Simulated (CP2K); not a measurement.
# FeO (Wuestite) under changes of volume

One of the cells (10.067 Å³/atom); the others are scaled copies at fixed shape and fractional positions:

```
Fe O
1.0
     3.06986    0.00000    0.00000
     1.56698    2.63981    0.00000
     1.56698    0.89210    2.48451
Fe O
1 1
Direct
  0.00000 0.00000 0.00000
  0.50000 0.50000 0.50000
```

| Quantity | Value |
| --- | --- |
| Program | CP2K 2026.2 |
| Functional | PBEsol |
| Potentials or basis | POTENTIAL_UZH Fe GTH-PBE-q16, O GTH-PBE-q6; TZVP-MOLOPT-PBE-GTH basis |
| Density cutoff | 8163 eV |
| k mesh | 11 × 11 × 11 |
| Occupations | fermi-dirac, width 0.05 eV |
| Spin | collinear spin, ferromagnetic start |
| Starting moments | [3.0, 0.0] μB |

| volume (Å³/atom) | energy over the lowest point (meV/atom) | pressure (GPa) |
| --- | --- | --- |
| 9.463 | 1.56 | 3.6 |
| 9.664 | 0.00 | -0.9 |
| 9.866 | 3.80 | -4.9 |
| 10.067 | ? | ? |
| 10.268 | 25.26 | -11.7 |
| 10.470 | 41.93 | -14.5 |
| 10.671 | 61.09 | -17.0 |

Task: What does the run at 10.067 Å³/atom give?

Result: Energy over the lowest point 12.40 meV/atom; pressure -8.5 GPa.

Worked out: A Birch-Murnaghan fit of order 3 (a polynomial in V^(-2/3)) to the other rows has its minimum at 9.62 Å³/atom with B0 = V·E''(V) = 219 GPa and B' = 6.1 at fixed shape and positions, which overstates the stiffness. It gives 12.54 meV/atom at 10.067 Å³/atom, against the run's 12.40, and -dE/dV = -8.7 GPa, against -8.5.

Energies are extrapolated to zero smearing.

Caveats: the potentials were made for another functional, which shifts forces and pressure; the basis of atomic orbitals isn't converged, which shifts pressures, moduli and gaps; a cell with one magnetic atom can't hold antiferromagnetic order, which such compounds often take.

Timing: 7 timed runs behind this (PBEsol single point; inputs of 2 atoms) took 2.2 to 3.9 min of wall time each (median 2.7 min), on one thread of Arm Neoverse V2. Launch command: `OMP_NUM_THREADS=1 cp2k.psmp -i feo_eos.inp -o feo_eos.out`. The hosts were shared with other jobs.
